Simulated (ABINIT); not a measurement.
Here is an ABINIT 10.8.3 (patched build) calculation.

run.abi

```
pp_dirpath "./"
pseudos "As.upf, Ti.upf"

acell 3.6801875022 3.6801875022 6.02366704 Angstrom
rprim
     1.0000000000     0.0000000000     0.0000000000
    -0.5000000000     0.8660254038     0.0000000000
     0.0000000000     0.0000000000     1.0000000000
ntypat 2
znucl 33 22
natom 4
typat 1 1 2 2
xred
     0.3456540000     0.6695430000     0.2464600000
     0.6804810000     0.3479180000     0.7531990000
    -0.0087400000    -0.0069200000    -0.0024760000
     0.0037780000     0.0067430000     0.4826350000
chkprim 0
chksymtnons 0
tolsym 1.0e-6

ecut 42.0

kptopt 1
ngkpt 8 8 5
nshiftk 1
shiftk 0.0 0.0 0.0

ixc -116133

nband 33
occopt 3
tsmear 0.05 eV

nstep 100
tolvrs 1.0e-10

iomode 3
prtwf 0
prteig 0
prtebands 0
prtden 1
prtvha 1
prtvclmb 1
prtpot 1
prtelf 1
```

Potentials or basis: PseudoDojo NC SR PBEsol v0.4.1 standard.

Run with:

```bash
$ mpirun --bind-to none -np 4 abinit run.abi > log 2>&1
```

Problem. Estimate the band gap on the k mesh.

Solution. None (metal or under the smearing width).

Problem. What does it give for the largest force?

Solution. 0.953 eV/Å.

Problem. What does it give for the pressure?

Solution. -2.9 GPa.

Stress tensor (GPa, compression positive):
```
-3.93  0.47  0.06
 0.47 -2.88  0.15
 0.06  0.15 -1.92
```

Run time: the PBEsol single point behind this (4 atoms in its input) took 9.2 min on 4 MPI ranks of Intel Xeon 6975P-C (Granite Rapids). The host was shared, so the time is rough.
